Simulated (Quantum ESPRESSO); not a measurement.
MgZnO2:

```
CELL_PARAMETERS angstrom
1.52181 0.87862 4.94647
-1.52181 0.87862 4.94647
0.00000 -1.75724 4.94647
ATOMIC_POSITIONS crystal
Zn 0.50000 0.50000 0.50000
Mg 0.00000 0.00000 0.00000
O 0.74709 0.74709 0.74709
O 0.25291 0.25291 0.25291
```

The cell comes from a database or a generator and needn't be the stable form of this composition.

Base run:

```yaml
Program: Quantum ESPRESSO 7.5
Functional: LDA
Potentials_or_basis: GBRV 1.5 LDA
Cutoff: 762 eV
Density_cutoff: 6095 eV
k_mesh: 10 × 10 × 10
Occupations: fermi-dirac, width 0.05 eV
Spin: no spin polarisation
```

Its results: band gap on the k mesh 2.36 eV, indirect (least direct gap 2.68 eV); pressure -12.2 GPa; largest force 0.256 eV/Å.

Q: The run is repeated on the same cell with these changes: functional from LDA to PBEsol; potentials or basis from GBRV 1.5 LDA to GBRV 1.5 PBEsol. What comes out?

A: Band gap on the k mesh 2.33 eV, indirect (least direct gap 2.66 eV); pressure -6.2 GPa; largest force 0.205 eV/Å.

Wall times with 4 atoms in the input: LDA band structure, 2.8 min; PBEsol band structure, 2.8 min. They ran on 2 MPI ranks of Arm Neoverse V1. The times give a sense of scale, and aren't a controlled comparison. The hosts were shared with other jobs, which can slow a run.
